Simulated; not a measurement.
CaZn: convergence with smearing width

The system is CaZn.

```
Zn Ca
1.0
     3.64868    0.00000    0.00000
     0.00000    3.64868    0.00000
     0.00000    0.00000    3.64868
Zn Ca
1 1
Cartesian
  1.8317 1.8764 1.8131
  -0.0718 -0.0127 0.0380
```

The cell comes from a database or a generator and needn't be the stable form of this composition.

The cell isn't the ideal one: atoms moved at random, drawn with an rms of 0.05 Å.

* Program: an electronic-structure code
* Task: convergence study
* Functional: r2SCAN
* Potentials or basis: built-in PAW
* Cutoff: 500 eV (not typed: the program's choice for these potentials)
* k mesh: 5 × 5 × 5
* Occupations: fermi-dirac, width 0.3 eV
* Spin: no spin polarisation

These are the settings of the first run; the series varies smearing width, with any setting tied to it.

Hardware: 2 threads of Intel(R) Xeon(R) 6975P-C (Granite Rapids), with other jobs on the host.

Q: The values tried are 0.3 eV, 0.2 eV, 0.15 eV, 0.1 eV, 0.05 eV, 0.025 eV, 0.01 eV, 0.005 eV, loosest first. From which on does the energy stay within 1 meV/atom of the tightest run that finished?

A: From 0.025 eV on.

| smearing width | energy less the tightest run, at zero smearing (meV/atom) | pressure (GPa) | largest force (eV/Å) | SCF cycles | CPU time (s) | peak memory (GiB) |
| --- | --- | --- | --- | --- | --- | --- |
| 0.3 eV | -21.11 | 0.40 | 0.286 | 6 | 5.5 | 0.5 |
| 0.2 eV | -17.37 | 0.23 | 0.289 | 6 | 5.7 | 0.49 |
| 0.15 eV | -12.11 | 0.17 | 0.290 | 6 | 5.4 | 0.5 |
| 0.1 eV | -6.01 | 0.10 | 0.289 | 6 | 5.6 | 0.5 |
| 0.05 eV | -1.49 | -0.06 | 0.289 | 7 | 5.8 | 0.51 |
| 0.025 eV | -0.67 | -0.18 | 0.289 | 6 | 5.5 | 0.51 |
| 0.01 eV | -0.24 | -0.22 | 0.288 | 6 | 5.4 | 0.49 |
| 0.005 eV | 0.00 | -0.22 | 0.288 | 6 | 5.8 | 0.5 |

Against the tightest run, the pressure stays within 0.1 GPa from 0.025 eV on; the largest force stays within 0.005 eV/Å from 0.3 eV on. Narrower smearing needs a denser k mesh, so at a fixed mesh the narrowest width isn't the most accurate. The tightest run that finished is the yardstick and may itself not be fully converged.

Caveat, for the tightest run too: the PAW data sets come from PBE, with cores solved anew for the run's functional, which leaves a small shift of forces and pressure.
